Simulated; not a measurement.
Calculated with an electronic-structure code: TiPbO₃, settings compared

Launch command:

```bash
dft run input.yaml --threads 1 --pin off --max-ram 2560MiB --backend cpu --events-out ev --progress --plain --runs-dir out
```

The input file (plane waves):

```yaml
crystal:
  lattice:
    - [3.95852663, 3.95852663, 0.0]
    - [0.0, 3.95852663, 3.95852663]
    - [3.95852663, 0.0, 3.95852663]
  atoms:
    - { symbol: Pb, position: [0.0, 0.0, 0.0] }
    - { symbol: Pb, position: [0.5, 0.5, 0.5] }
    - { symbol: Ti, position: [0.25, 0.25, 0.25] }
    - { symbol: Ti, position: [0.75, 0.75, 0.75] }
    - { symbol: O, position: [0.0, 0.5, 0.0] }
    - { symbol: O, position: [0.5, 0.0, 0.5] }
    - { symbol: O, position: [0.0, 0.0, 0.5] }
    - { symbol: O, position: [0.5, 0.5, 0.0] }
    - { symbol: O, position: [0.0, 0.5, 0.5] }
    - { symbol: O, position: [0.5, 0.0, 0.0] }
  symmetry: { tolerance: 0.0003 }
kpoints:
  mp_grid: { grid: [4, 4, 4], shift: [0, 0, 0] }
magnetization:
  spin_polarized: false
scf:
  occupations: { method: tetrahedron }
hamiltonian:
  pseudopotentials: { kind: paw }
  xc: r2scan
basis:
  ecutwfc: 500
output:
  forces: true
  stress: true
  eigenvalues: true
  write_density: true
  write_potential: true
  elf: true
  volumetric_format: npy
```

Origin of the cell: a database entry, scaled a little.

Output of this run (shortened):

```
Warning: output.forces, output.stress, relax.cell or npt_langevin: where a Kohn–Sham band that disperses or a degenerate level is filled in part under the method tetrahedron, the forces or th […]
band count auto-derived: 55 (N_el = 88.0; filled up to band 44; 54 by the electrons, moments and atoms)
Pseudopotentials: kind: paw
Pseudopotential: Pb, paw, valence charge 14, recommended cutoff 500 eV (meta_gga), Pb.paw
Pseudopotential: Ti, paw, valence charge 12, recommended cutoff 500 eV (meta_gga), Ti.paw
Pseudopotential: O, paw, valence charge 6, recommended cutoff 500 eV (meta_gga), O.paw
Functional definition: r2SCAN
  exchange = r2scan_x(k0 = k0, k1 = k1, a1 = a1)
  correlation = r2scan_c
Crystal: 10 atoms, lattice volume = 124.060 Å³
Basis set: ecut = 500 eV, 3143 PW (Γ), exchange–correlation on 180×180×180 points (64 copies of the dense FFT grid, shifted against one another)
[… 13 lines left out …]
Initial density: superposition of atomic densities (neutral atoms: chi_scale 0, normalization atom), corrected by the library's trained network
Functional: x = r2scan, c = r2scan; τ floored in thin density (d = 2e-4 eV/Å³)
SCF iter   1: F=—  HF=-32271.440268 eV  Δρ=2.13e-2  dr2=6.79e-1  dr2_τ=4.44e-1
SCF iter   2: F=—  HF=-32271.506449 eV  Δρ=9.90e-3  dr2=6.49e-2  dr2_τ=3.33e-2  defer=33
SCF iter   3: F=—  HF=-32271.499420 eV  Δρ=3.59e-3  dr2=9.62e-3  dr2_τ=7.17e-4  defer=33
SCF iter   4: F=—  HF=-32271.498910 eV  Δρ=1.37e-3  dr2=1.34e-3  dr2_τ=2.61e-4  defer=33
SCF iter   5: F=—  HF=-32271.498786 eV  Δρ=2.14e-4  dr2=4.40e-5  dr2_τ=4.71e-6  defer=33
SCF iter   6: F=—  HF=-32271.498889 eV  Δρ=5.69e-5  dr2=4.13e-6  dr2_τ=2.88e-7  defer=33
SCF iter   7: F=—  HF=-32271.498890 eV  Δρ=1.50e-5  dr2=2.91e-7  dr2_τ=1.76e-8  defer=33
SCF iter   8: F=-32271.498890 eV  HF=-32271.498890 eV  Δρ=6.22e-6  dr2=5.26e-8  dr2_τ=2.06e-9
SCF 1 converged in 8 iterations: F = -32271.498890 eV  dr2 = 5.26e-8
SCF converged after 8 iterations
Stability not checked: this state was not tested for a lower state beside it, because cold or Methfessel-Paxton smearing, or corrected tetrahedra, fill the levels in a way that the test cannot read (fill_not_monotonic; […]
Free energy (F): -32271.498890 eV
Harris-Foulkes:  -32271.498890 eV  (|F-HF|=4.27e-8)
Internal energy: -32271.498890 eV  (E = F + TS)
E sigma→0 (E₀):  -32271.498890 eV
Fermi energy:    10.338142 eV
--- Per-component energies (eV) ---
  E_band       = -400.736730
  E_kinetic    = 2172.139378
  E_local      = -5155.206507  (includes V_loc(G=0)·N_el)
  E_nonlocal   = 988.332272
  E_hartree    = 1976.533015
  E_xc         = -1050.451817
  E_vxc        = -1198.639345  (∫ρ·V_xc dr)
  E_paw        = -23923.671045  (= ΣΔE_a)
  E_vpaw       = -1240.140990  (= ΣTr[D̂ρ^β])
  E_aug_tail   = 0.006655  (compensation charges beyond the density's cutoff)
  E_vtau       = 79.705814  (kinetic-family band-sum trace: ∫τ·v_τ [+ j·A + Jᵃ·Aᵃ] dr)
  E_ewald      = -7280.413287
  E_core_change = 1.232445  (= ΣΔE_core)
  E_smearing   = -0.000000  (= −TS)
  Σ components = -32271.498890   (vs F -32271.498890, Δ=0.00e0)
--- Forces (eV/Å), atoms counted from 1 ---
  atom   1  Pb     0.000000    -0.000000     0.000000
[… 4 lines left out …]
  atom   6  O      0.000000     0.000000    -0.000000
  atom   7  O      0.000000    -0.000000     0.000000
  atom   8  O      0.000000    -0.000000     0.000000
  atom   9  O      0.000000     0.000000    -0.000000
  atom  10  O      0.000000     0.000000     0.000000
  max |Σ_I F_I| component: 0.0 eV/Å
--- Stress (GPa, compression-positive) ---
       -3.299627       0.000000      -0.000000
        0.000000      -3.299627      -0.000000
        0.000000      -0.000000      -3.299627
  P = ⅓ Tr σ = -3.2996 GPa (-32.996 kbar)
```

The same input was run again with these changes:

1. `kpoints.mp_grid.grid` [4, 4, 4] → [1, 1, 1]; `scf.occupations.method` tetrahedron → tetrahedron_uncorrected
2. `scf.occupations.method` tetrahedron → tetrahedron_uncorrected; `hamiltonian.xc` r2scan → revpbe; `basis.ecutwfc` 500 → "33.1 Ry"
3. `basis.ecutwfc` 500 → "700 eV"; `scf.algorithm` default → direct_min; `scf.mixing.preconditioner` default → ldos
4. `kpoints.KSPACING` default → 0.3; `scf.max_iter` default → 50

| run | end | SCF iterations | P (GPa) | max force component (eV/Å) | moment (μB) | ΔE(σ→0) (meV/atom) |
| --- | --- | --- | --- | --- | --- | --- |
| base | converged | 8 | -3.30 | 0.000 | – | 0 |
| 1 | converged | 8 | -7.22 | 0.000 | – | -11.01 |
| 2 | converged | 7 | 4.21 | 0.000 | – | – |
| 3 | input refused | 0 | – | – | – | – |
| 4 | input refused | 0 | – | – | – | – |

Energies are compared only where functional, datasets, charge and starting cell are the same.

Not properties of the system: run 1 (too coarse or loose: `kpoints.mp_grid.grid` = [1, 1, 1]).

Caveats of the base run: forces and stress under tetrahedra may miss the slope of the energy; no spin-orbit coupling, though heavy elements are present.

Run 2: forces of this functional can be a tenth off on datasets made under PBE.

The base run ran for 7.7 s of wall time on 1 CPU thread(s) of a shared host, from the program's own first density.
